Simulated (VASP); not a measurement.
# Zn: equation of state with PBEsol

Zn:

```
Zn
1.0
    -1.56904    1.56904    1.56904
     1.56904   -1.56904    1.56904
     1.56904    1.56904   -1.56904
Zn
1
Direct
  0.00000 0.00000 0.00000
```

This isn't the form of Zn at room conditions, which is hcp.

```
Program             : VASP 6.6.1
Task                : equation of state
Functional          : PBEsol
Potentials or basis : VASP PAW PBE potentials, release 64 (Zn)
Cutoff              : 520 eV
k mesh              : 12 × 12 × 12
Occupations         : fermi-dirac, width 0.05 eV
Spin                : no spin polarisation
```

The equilibrium volume is 14.33 Å³/atom (rough: see the caveat) and the bulk modulus is 78 GPa (rough).

Energy against volume, from the lowest point:
```tsv
volume (Å³/atom)	energy (meV/atom)
14.524	0.00
14.833	3.45
15.142	9.51
15.451	17.87
15.760	28.27
16.069	40.45
16.378	54.11
```

All runs of the series together: 110 s on 1 thread of Intel(R) Xeon(R) Platinum 8375C CPU @ 2.90GHz (Ice Lake), with other jobs on the host.

Caveat: the minimum lies near or beyond the end of the volumes run; the PAW data sets were made with another functional, which shifts forces and pressure a little.
